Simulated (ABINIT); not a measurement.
Wanted: the native input for an ABINIT 10.8.3 (patched build) run.

* Task: band structure
* Functional: HCTH407
* Potentials or basis: JTH PAW PBE v2.0
* Cutoff: 544 eV
* k mesh: 10 × 10 × 10
* Occupations: fermi-dirac, width 0.05 eV
* Spin: no spin polarisation
* Fine-grid cutoff: 1088.46 eV
* Exchange and correlation inside the PAW spheres: full angular mesh (pawxcdev 0, this build's default; the released program takes 1)

Crystal: NbC (Niobocarbide).

```
CELL_PARAMETERS angstrom
0.00000 2.23455 2.23455
2.23455 0.00000 2.23455
2.23455 2.23455 0.00000
ATOMIC_POSITIONS crystal
Nb 0.00000 0.00000 0.00000
C 0.50000 0.50000 0.50000
```

The input as run:

run.abi

```
# Datasets: ground state, then fixed potential
ndtset 2

# Pseudopotentials
pp_dirpath "./"
pseudos "Nb.GGA_PBE-JTH.xml, C.GGA_PBE-JTH.xml"

# Structure
acell 5.9717819488 5.9717819488 5.9717819488
rprim
     0.0000000000     0.7071067812     0.7071067812
     0.7071067812     0.0000000000     0.7071067812
     0.7071067812     0.7071067812     0.0000000000
ntypat 2
znucl 41 6
natom 2
typat 1 2
xred
     0.0000000000     0.0000000000     0.0000000000
     0.5000000000     0.5000000000     0.5000000000

# Plane-wave basis
ecut 20.0
pawecutdg 40.0

# Exchange and correlation
ixc 27

# Bands and occupations
occopt 3
tsmear 0.05 eV

# SCF cycle
nstep 100

# Output
iomode 3
prtwf 0
prteig 0
prtebands 0
prtden1 1
prtvha1 1
prtvclmb1 1
prtpot1 1

# Dataset 1
kptopt1 1
ngkpt1 10 10 10
nshiftk1 1
shiftk1 0.0 0.0 0.0
nband1 13
tolvrs1 1.0e-9

# Dataset 2: bands along G-X-W-K-G-L-U-W-L-K
iscf2 -2
getden2 1
nband2 17
nbdbuf2 2
tolwfr2 1.0e-12
kptopt2 -9
ndivsm2 5
prteig2 1
prtvol2 -3
kptbounds2
     0.0000000000     0.0000000000     0.0000000000
     0.5000000000     0.0000000000     0.5000000000
     0.5000000000     0.2500000000     0.7500000000
     0.3750000000     0.3750000000     0.7500000000
     0.0000000000     0.0000000000     0.0000000000
     0.5000000000     0.5000000000     0.5000000000
     0.6250000000     0.2500000000     0.6250000000
     0.5000000000     0.2500000000     0.7500000000
     0.5000000000     0.5000000000     0.5000000000
     0.3750000000     0.3750000000     0.7500000000
```

Potentials or basis: JTH PAW PBE v2.0.

Command:

```console
$ abinit run.abi > log 2>&1
```

It gave:

```
Pressure                                              : -5.3 GPa
Band gap on the k mesh                                : none (metal or under the smearing width)
Valence electrons inside the program's atomic spheres : Nb 10.20; C 2.44
```

Caveat: the PAW data sets were made with another functional, which shifts forces and pressure a little.

Run time: 37 s on 1 thread of Arm Neoverse V1, with other jobs on the host, peak memory 0.12 GiB.
